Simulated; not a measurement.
Level of theory: DFT r2SCAN, scalar-relativistic, plane waves, PAW. Settings: cutoff 500 eV, Γ-centred meshes no coarser than 0.19 Å⁻¹ for metals and 0.3 Å⁻¹ for insulators (2π included), Gaussian smearing.

Temperature and zero-point effects are left out. The comparison covers the computed candidates alone. The k mesh leaves about 4 meV/atom of noise in metals. No run is spin-polarised.

4 distinct structures were compared, and 2 of them are shown here.

Problem. Which of these relaxed structures of GaP is the lowest in energy?
A. Space group R-3m (No. 166), trigonal, a = 3.841 Å, c = 19.119 Å. Ga is coordinated by 3 P at 2.38 Å and 1 Ga at 2.46 Å; around P lie 1 P at 2.21 Å and 3 Ga at 2.38 Å.
B. Space group F-43m (No. 216), cubic, a = 5.451 Å. Ga has 4 P at 2.36 Å; P is coordinated by 4 Ga at 2.36 Å.

Solution. B. The F-43m (No. 216) one; the other lies 151 meV/atom higher.

Run times: 11 of the runs behind this (r2SCAN cell relaxation) took 3.8 s to 7.7 min of wall time each (median 72 s), on 1 to 8 threads of various AMD EPYC, Arm Neoverse and Intel Xeon processors (where recorded). Some shared hosts; development build.
